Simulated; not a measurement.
TaS2: what changed settings do

The reference input for the program (plane-wave DFT with PAW):

```yaml
crystal:
  lattice:
    - [3.3828573416, 0.0, 0.0]
    - [-1.6914286708, 2.9296403952, 0.0]
    - [0.0, 0.0, 6.16797857]
  atoms:
    - { symbol: Ta, position: [0.0, 0.0, 0.0] }
    - { symbol: S, position: [0.66666667, 0.33333333, 0.75428212] }
    - { symbol: S, position: [0.33333333, 0.66666667, 0.24571788] }
basis:
  ecutwfc: 420
kpoints:
  mp_grid: { grid: [6, 6, 4] }
hamiltonian:
  xc: pbe
scf:
  occupations: { method: gaussian, width: 0.1 }
output:
  forces: true
  stress: true
  eigenvalues: true
```

Command:

```bash
dft run input.yaml --threads 1 --pin off --max-ram 1331MiB --backend cpu --events-out ev --progress --plain --runs-dir out
```

The run converges in 6 SCF iterations on 24 irreducible k-points: pressure 1.44 GPa, largest force 0.140 eV/Å, no gap.

The inputs are trials, many of them unsound on purpose. Their numbers show the effect of the settings and aren't properties of the material. Each trial's input is given as a difference from the reference's; energies are extrapolated to zero smearing where there is one, and pressure is positive in compression. Charged cells sit in a uniform background, and their pressures hang on that convention.

Trial 1:

```diff
 crystal:
   atoms:
-    - { symbol: Ta, position: [0.0, 0.0, 0.0] }
+    - { symbol: Ta, position: [0.0, 0.0, 0.0], spin: 3.0 }
+total_charge: 2
 basis:
-  ecutwfc: 420
+  ecutwfc: "20 Ha"
 kpoints:
-  mp_grid: { grid: [6, 6, 4] }
+  mp_grid: { grid: [3, 3, 2] }
 hamiltonian:
-  xc: pbe
+  xc: lda
 scf:
+  lower_state_search: "off"
+  n_extra_bands: 1
+  mixing: { algorithm: anderson }
+  convergence: { dr2_threshold: "1e-9 eV" }
+  max_iter: 84
 output:
+  populations: true
+magnetization:
+  spin_polarized: true
```

The run converges in 20 SCF iterations on 6 irreducible k-points: pressure 3.38 GPa (with the neutralising background of the charged cell), largest force 0.847 eV/Å, no gap, cell moment 0.38 μB. It warns that the bands leave little room for a larger moment; that the state wasn't tested for a lower one; that the SCF threshold is loose for the stress.

Trial 2:

```diff
 basis:
-  ecutwfc: 420
+  ecutwfc: 540
 hamiltonian:
+  dispersion: d3bj
+magnetization:
+  spin_polarized: true
+  initial_magnetization: 6.0
```

The run converges in 14 SCF iterations on 24 irreducible k-points: pressure -1.74 GPa, largest force 0.149 eV/Å, no gap, cell moment 0.00 μB. It warns that the starting moments were lost.

Wall times with 3 atoms in the input: PBE single point, 2.7 s; LDA single point, 4.7 s; PBE+D3(BJ) single point, 13 s. They ran on one thread (processor not recorded). This isn't a like-for-like benchmark. The program was a development build.
